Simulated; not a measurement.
Input and command of a calculation (plane waves; scalar-relativistic PAW potentials unless the input names others):

```yaml
crystal:
  lattice:
    - [0.0, 4.4252275545, 4.4252275545]
    - [4.4252275545, 0.0, 4.4252275545]
    - [4.4252275545, 4.4252275545, 0.0]
  atoms:
    - { symbol: Cs, position: [0.75, 0.75, 0.75] }
    - { symbol: Cs, position: [0.25, 0.25, 0.25] }
    - { symbol: Na, position: [0.5, 0.5, 0.5] }
    - { symbol: Ga, position: [0.0, 0.0, 0.0] }
    - { symbol: F, position: [0.7797392139, 0.2202607861, 0.2202607861] }
    - { symbol: F, position: [0.2202607861, 0.2202607861, 0.7797392139] }
    - { symbol: F, position: [0.2202607861, 0.7797392139, 0.7797392139] }
    - { symbol: F, position: [0.2202607861, 0.7797392139, 0.2202607861] }
    - { symbol: F, position: [0.7797392139, 0.2202607861, 0.7797392139] }
    - { symbol: F, position: [0.7797392139, 0.7797392139, 0.2202607861] }
basis:
  ecutwfc: 420
kpoints:
  mp_grid: { grid: [6, 6, 6] }
hamiltonian:
  xc: pbe
scf:
  occupations: { method: gaussian, width: 0.02 }
  max_iter: 60
output:
  forces: true
  eigenvalues: true
  stress: true
accuracy: 2.5
```

```bash
dft run input.yaml --threads 1 --pin off --max-ram 2560MiB --backend cpu --events-out ev --progress --plain --runs-dir out
```

Q: What is wrong with this input?

A: The program refuses it, because of a value of the wrong type (accuracy: not typed → 2.5). Without that key it is accepted.

Abridged log:
```
Error: YAML parse error: error: line 30 column 1: unknown variant `2.5`, expected one of low, medium, high
  --> <input>:30:1
   |
28 |   eigenvalues: true
29 |   stress: true
30 | accuracy: 2.5
   | ^ unknown variant `2.5`, expected one of low, medium, high
```